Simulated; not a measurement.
# CeS: the change of pressure with volume scale

Results calculated with an electronic-structure code, not measured. Periodic Kohn-Sham DFT of a crystal at fixed atoms, scaled to volume_scale times the given cell; pressure positive in compression, energy less spherical unpolarised free atoms, largest_vzz the field gradient of largest size among the nuclei.

The cell before it is scaled or strained (space group Fm-3m, No. 225):
```
CeS
1.0
      0.0000     2.8416     2.8416
      2.8416     0.0000     2.8416
      2.8416     2.8416     0.0000
Ce S
1 1
Direct
  0.00000 0.00000 0.00000
  0.50000 0.50000 0.50000
```

Settings of every row: method frozen-core PAW; functional PBE; relativity scalar; k mesh 10x10x10; filling fermi-dirac; smearing width 0.03 eV; wave cutoff 420 eV; paw set soft_2.

Atom start moment: 0 on all atoms.

Limits: no spin-orbit coupling on heavy atoms; open f shell, the state may not be the lowest; the cell comes from a prototype or a list of computed structures and needn't be the stable phase.

| row | volume scale | V (Å³/atom) | pressure (GPa) |
| --- | --- | --- | --- |
| 1 | 0.96 | 22.027 | 4.078 |
| 2 | 0.98 | 22.486 | 2.018 |
| 3 | 1 | 22.945 | ? |
| 4 | 1.02 | 23.404 | -1.468 |
| 5 | 1.04 | 23.863 | -2.938 |

Question: what pressure should row 3 give?

Worked fit of pressure. Take u = (V_r/V)^(2/3) − 1 with V_r = 22.945 Å³ an atom, which is twice the finite (Eulerian) strain; such expansions in the strain, on which the Birch-Murnaghan equation of state is built, carry the rest volume and the bulk modulus. The shown rows have u = 0.02759, 0.01356, -0.01312, -0.02581. Least squares give pressure = 0.1772 + 130.655 × u + 387.6 × u² GPa; a straight line predicts inner rows, each left out in turn, worse (root mean square 0.16 against 0.0055 GPa). The rows lie off it by 0.001, -0.002, 0.002, -0.001. The withheld row has u = 0, so the fit gives 0.1772 + 130.655 × (0) + 387.6 × (0)² = 0.177 GPa.

The calculation gave 0.177 GPa. The fit meets it to the printed digit.

Time and hardware: 5 timed runs behind this (inputs of 2 atoms) took 3.3 to 12 s of wall time each (median 3.7 s), on one thread (processor not recorded). Launch command: `dft run input.yaml --threads 1 --pin off --max-ram 3072MiB --backend cpu --events-out ev --progress --plain --runs-dir out`. The program was a development build.
